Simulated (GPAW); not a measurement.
NbIr:

```
Ir Nb
1.0
     2.85035    0.00000    0.00000
     0.00000    2.85035    0.00000
     0.00000    0.00000    3.86100
Ir Nb
1 1
Direct
  0.00000 0.00000 0.00000
  0.50000 0.50000 0.50000
```

Base run:

- Program: GPAW 26.7.0
- Functional: BLYP
- Potentials or basis: PAW data sets generated in the run's folder for this functional
- Cutoff: 600 eV
- Basis: pw
- k mesh: 9 × 9 × 7
- Occupations: fermi-dirac, width 0.05 eV
- Spin: no spin polarisation

Its results: band gap on the k mesh none (metal or under the smearing width); pressure 15.6 GPa.

Q: The run is repeated on the same cell with these changes: functional from BLYP to PW91. What comes out?

A: Band gap on the k mesh none (metal or under the smearing width); pressure 5.3 GPa.

PW91 binds more tightly than BLYP, so the same cell stands under less pressure.

Wall time of the runs with 2 atoms in the input: BLYP single point, 44 s; PW91 single point, 49 s. They ran on one thread of Arm Neoverse V1. The times give a sense of scale, and aren't a controlled comparison. The hosts were shared with other jobs.
